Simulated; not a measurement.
Crystal: Au.

```
Au
1.0
     0.00000    2.03500    2.03500
     2.03500    0.00000    2.03500
     2.03500    2.03500    0.00000
Au
1
Direct
  0.00000 0.00000 0.00000
```

Base run:

| Item | Value |
| --- | --- |
| Program | unnamed code |
| Functional | r2SCAN |
| Potentials or basis | all-electron LAPW, scalar-relativistic |
| Cutoff | 249 eV (chosen from the basis error) |
| Basis error allowed | 0.001 eV/atom |
| k mesh | 11 × 11 × 11 |
| Occupations | fermi-dirac, width 0.05 eV |
| Spin | no spin polarisation |

Its results: pressure 6.8 GPa.

Problem. After a change of settings the same cell gave: pressure -3.1 GPa. Which change was it?
A. functional from r2SCAN to PBEsol
B. functional from r2SCAN to PBE
C. functional from r2SCAN to LDA

Solution. C.

Timing: 4 timed runs behind this needed 8 to 11 s of wall time each, on one thread of Arm Neoverse V2. The hosts were shared with other jobs. The program was a development build.
